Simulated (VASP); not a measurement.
CsH: single point with PBE

Crystal: CsH.

```xyz
2
Lattice="3.8184 0.0000 0.0000 0.0000 3.8184 0.0000 0.0000 0.0000 3.8184" Properties=species:S:1:pos:R:3 pbc="T T T"
Cs    0.0000    0.0000    0.0000
H     1.9092    1.9092    1.9092
```

The cell comes from a database or a generator and needn't be the stable form of this composition.

```
Program                : VASP 6.6.1
Task                   : single point
Functional             : PBE
Potentials or basis    : VASP PAW PBE potentials, release 64 (Cs_sv, H)
Cutoff                 : 520 eV
k mesh                 : 6 × 6 × 6
Occupations            : gaussian, width 0.1 eV
Spin                   : no spin polarisation
Dipole correction      : no
Further INCAR settings : ALGO = Fast; EDIFF = 1e-06; NBANDS = 12
```

```yaml
Pressure: 0.4 GPa
Band_gap_on_the_k_mesh: 2.63 eV, indirect (least direct gap 2.72 eV)
```

Levels at points of the mesh, in eV from the valence-band top:
```
           k point  band 2  band 3  band 4  band 5  band 6  band 7  band 8  band 9
(0.00, 0.00, 0.00)   -7.92   -7.92   -7.92   -1.98    3.34    3.34    7.14    9.38
(0.50, 0.00, 0.00)   -9.42   -7.76   -7.76   -0.26    2.63    4.13    6.08    6.08
(0.50, 0.50, 0.00)   -9.11   -9.11   -7.63   -1.25    4.42    6.29    6.83    6.83
(0.50, 0.50, 0.50)   -8.89   -8.89   -8.89    0.00    2.72    2.72    2.72   11.68
```

It took 6.4 s on 1 thread of AMD EPYC 9R45 (Zen 5), with other jobs on the host, peak memory 0.12 GiB.

Caveat: spin-orbit coupling is left out, which moves the levels of the heavy elements. PBE gaps usually lie below the measured ones, often by a third to a half.
